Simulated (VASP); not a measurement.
A run of VASP 6.6.1:

The input INCAR:

```
  PREC = Accurate
  ENCUT = 520
  EDIFF = 1E-7
  ISMEAR = -1
  SIGMA = 0.05
  LREAL = F
  LASPH = T
  NELM = 100
  ALGO = Normal
  ISIF = 2
  LWAVE = F
  LCHARG = T
  ISPIN = 2
  MAGMOM = 0 2 2 2 2 0
  LORBIT = 11
  LMAXMIX = 4
  GGA = PE
  LELF = T
  LVHAR = T
  NBANDS = 38
```

The input KPOINTS:

```
Automatic mesh
0
Gamma
  6 6 8
```

File POSCAR:

```
YCo4B
1.0
    4.9923474061      0.0000000000      0.0000000000
   -2.4961737030      4.3234996782      0.0000000000
    0.0000000000      0.0000000000      3.5045610000
Y Co B
1 4 1
Direct
    0.6608090000      0.3295080000      0.0108740000
    0.3242300000      0.6568660000     -0.0015590000
    0.1636530000      0.3196860000      0.5127160000
    0.1635400000      0.8462760000      0.4905340000
    0.6825610000      0.8388010000      0.4868500000
   -0.0143470000     -0.0125540000     -0.0012860000
```

Potentials or basis: VASP PAW PBE potentials, release 64 (Y_sv, Co, B).

The run is started by

```console
$ cat potpaw_PBE.64/Y_sv/POTCAR potpaw_PBE.64/Co/POTCAR potpaw_PBE.64/B/POTCAR > POTCAR
$ mpirun -np 1 vasp_std > vasp.out
```

Hardware: 1 thread of Intel(R) Xeon(R) Platinum 8488C (Sapphire Rapids) (shared host).

Q: Estimate the wall time of this run.

A: Run time: 19 min on 1 thread of Intel(R) Xeon(R) Platinum 8488C (Sapphire Rapids), with other jobs on the host, peak memory 0.72 GiB. Counts: scf iterations 23, k points 148.
